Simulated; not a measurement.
Write the native input for the program that does the following.

| Item | Value |
| --- | --- |
| Task | single point |
| Functional | PBEsol |
| Potentials or basis | built-in PAW |
| Cutoff | 420 eV (not typed: the program's choice for these potentials) |
| k mesh | 6 × 6 × 6 |
| Occupations | fermi-dirac, width 0.05 eV |
| Spin | collinear spin, ferromagnetic start |
| Starting moments | [0.0, 2.2, 0.0, 0.0, 0.0] μB |
| Fixed moment | 2.2 μB |

The system is FePbO3.

```
Pb Fe O
1.0
     3.94754    0.00000    0.00000
     0.00000    3.94754    0.00000
     0.00000    0.00000    3.94754
Pb Fe O
1 1 3
Cartesian
  0.0000 0.0000 0.0000
  1.9738 1.9738 1.9738
  0.0000 1.9738 1.9738
  1.9738 0.0000 1.9738
  1.9738 1.9738 0.0000
```

Measurements of this composition are mostly on another form, of space group No. 63.

One way to write it, as run:

input.yaml

```yaml
crystal:
  lattice:
    - [3.947544, 0.0, 0.0]
    - [0.0, 3.947544, 0.0]
    - [0.0, 0.0, 3.947544]
  atoms:
    - { symbol: Pb, position: [0.0, 0.0, 0.0] }
    - { symbol: Fe, position: [0.5, 0.5, 0.5], spin: 2.2 }
    - { symbol: O, position: [0.0, 0.5, 0.5] }
    - { symbol: O, position: [0.5, 0.0, 0.5] }
    - { symbol: O, position: [0.5, 0.5, 0.0] }
hamiltonian:
  xc: pbesol
  pseudopotentials: { kind: paw }
magnetization:
  spin_polarized: true
  initial_magnetization: 2.2
  spin_locking: { lock_magnetization: hard }
kpoints:
  mp_grid: { grid: [6, 6, 6] }
scf:
  occupations: { method: fermi_dirac, width: 0.05 }
  lower_state_search: "off"
output:
  forces: true
  stress: true
  eigenvalues: true
```

Potentials or basis: built-in PAW.

Run with:

```sh
$ dft run input.yaml --threads 2 --pin off --max-ram 5632MiB --backend cpu --events-out ev --progress --plain --runs-dir out
```

It gave:

* Pressure: -17.9 GPa
* Net moment: 2.20 μB per cell
* Absolute moment: 2.45 μB per cell
* Site moments: Pb -0.01; Fe +1.96; O +0.02 μB

Caveat: the pressure holds a Pulay correction of +0.7 GPa for the finite cutoff; the total moment is fixed, so each spin has its own Fermi level; a cell with one magnetic atom can't hold antiferromagnetic order, which such compounds often take; the PAW data sets come from PBE, with cores solved anew for the run's functional, which leaves a small shift of forces and pressure; the thresholds are loose for stress.

Wall time 3.8 s on 2 threads of Arm Neoverse V2, with other jobs on the host, peak memory 0.37 GiB.
